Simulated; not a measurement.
The system is Gd.

```
Gd
1.0
     3.63600    0.00000    0.00000
    -1.81800    3.14887    0.00000
     0.00000    0.00000    5.78260
Gd
2
Cartesian
  1.8180 1.0496 4.3369
  0.0000 2.0992 1.4457
```

Base run:

```yaml
Program: an electronic-structure code
Functional: r2SCAN
Potentials_or_basis: all-electron LAPW, scalar-relativistic
Cutoff: 156 eV
Density_cutoff: 624 eV
Basis_error_allowed: 0.001 eV/atom
k_mesh: 8 × 8 × 5
Occupations: fermi-dirac, width 0.05 eV
Spin: collinear spin, ferromagnetic start
Starting_moments: "[7.0, 7.0] μB"
```

Its results: pressure 0.9 GPa; net moment 15.87 μB per cell; site moments Gd +7.74 μB.

Task: The run is repeated on the same cell with these changes: functional from r2SCAN to revPBE. What comes out?

Result: Pressure 1.9 GPa; net moment 15.27 μB per cell; site moments Gd +7.48 μB.

Caveats: an open f shell can end in a state above the lowest.

Not every run made on this cell is shown here.

Wall-clock times with 2 atoms in the input: r2SCAN band structure, 31 s on 2 threads of Intel Xeon Platinum 8488C (Sapphire Rapids); revPBE band structure, 58 s on 2 threads of AMD EPYC 7571. This isn't a like-for-like benchmark. The hosts were shared with other jobs. The program was a development build.
